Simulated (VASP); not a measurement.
# Ion-clamped dielectric tensor in VASP: time against plane-wave cutoff (eV)

VASP 6.6.1. In each row only this setting changes. Both runs of a row used the same kind of processor and as many cores (2 or 4 or 8) on a shared host; rows can differ in both.

| Material | Functional | Atoms | Plane-wave cutoff (eV), loosest | Time (s) | Plane-wave cutoff (eV), tightest | Time (s) | Ratio |
|---|---|---|---|---|---|---|---|
| BN (F-43m) | PBEsol | 2 | 320 | 9.1 | 640 | 21 | 2.4 |
| C (Fd-3m) | PBEsol | 2 | 320 | 11 | 640 | 29 | 2.7 |
| Si (Fd-3m) | PBE | 2 | 200 | 41 | 390 | 136 | 3.3 |
| MnF₂ (P4_2/mnm) | PBEsol+U | 6 | 320 | 105 | 640 | ? | ? |
| GaN (F-43m) | LDA | 2 | 320 | 89 | 640 | 264 | 3.0 |
| GaP (F-43m) | PBEsol | 2 | 230 | 121 | 460 | 345 | 2.9 |
| MgO (Fm-3m) | HSE06 | 2 | 320 | 246 | 640 | 490 | 2.0 |
| ZrO₂ (P4_2/nmc) | LDA | 6 | 320 | 232 | 640 | 739 | 3.2 |
| PbTe (Fm-3m) | LDA | 2 | 190 | 237 | 380 | 898 | 3.8 |

About how long would the open run take?

It took 232 s, 2.2 times the time of the loosest run.

The tightest run takes 2.0 to 3.8 times as long as the loosest, 2.9 times in the median. These times include fixed costs, such as the start and steps that the setting doesn't touch.
